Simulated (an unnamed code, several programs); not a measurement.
Ba₃Cd₂Sb₄ (from a published structure), relaxed with r2SCAN in the unnamed code (plane waves, PAW): it is monoclinic, C2/m (No. 12); a = 18.092 Å, b = 4.901 Å, c = 7.792 Å, β = 112.3° in the conventional setting, 35.52 Å³ an atom. Ba is surrounded by 7 Sb at 3.57–3.78 Å and 3 Cd at 3.73–3.81 Å; Ba is surrounded by 6 Sb at 3.47–3.49 Å; Cd is surrounded by 4 Sb at 2.93–2.98 Å and 3 Ba at 3.73–3.81 Å; Sb is surrounded by 3 Cd at 2.93–2.98 Å and 4 Ba at 3.47–3.69 Å; Sb is surrounded by 1 Sb at 2.83 Å and 1 Cd at 2.97 Å and 6 Ba at 3.49–3.78 Å. The cell was then scaled with its shape and fractional coordinates held, which makes it stiffer than a relaxed compression. Computed at 0 K without zero-point motion; spin polarisation is off.

```
V (Å³/atom)  E (meV/atom)
     33.392         17.23
     34.458          4.03
     35.523          0.00
     37.655         14.11
```

**Question.** Pass a cubic E = c₀ + c₁u + c₂u² + c₃u³, with u = V − 35.257 Å³, through these points.

**Answer.** c₀ = 0.22, c₁ = -1.777, c₂ = 3.596, c₃ = -0.1833 (meV and Å³).

**Question.** Where is the minimum, and what bulk modulus follows?

**Answer.** dE/du = 0 at u = +0.252, so V₀ = 35.51 Å³. B = V₀ d²E/dV² = 35.51 × (2c₂ + 6c₃u) = 35.51 × 6.914 = 246 meV/Å³, and 1 meV/Å³ is 0.16022 GPa: 39 GPa. A third-order Birch-Murnaghan fit to all five points gives 35.51 Å³ and 39 GPa.

**Question.** Predict the energy and the pressure at the withheld volume, 36.589 Å³.

**Answer.** With u = +1.332: E ≈ 3.80 meV and P = −dE/dV ≈ -1.09 GPa. The run gives 3.75 meV and, from its stress, -1.09 GPa.

Run times: 5 of the runs behind this (r2SCAN single point; inputs of 9 atoms) took 44 to 53 s of wall time each (median 51 s), on 2 threads of Arm Neoverse V1. Launch command: `dft run input.yaml --threads 2 --pin off --max-ram 3686MiB --backend cpu --events-out ev --progress --plain --runs-dir out`. The hosts were shared, and the unnamed code was a development build.
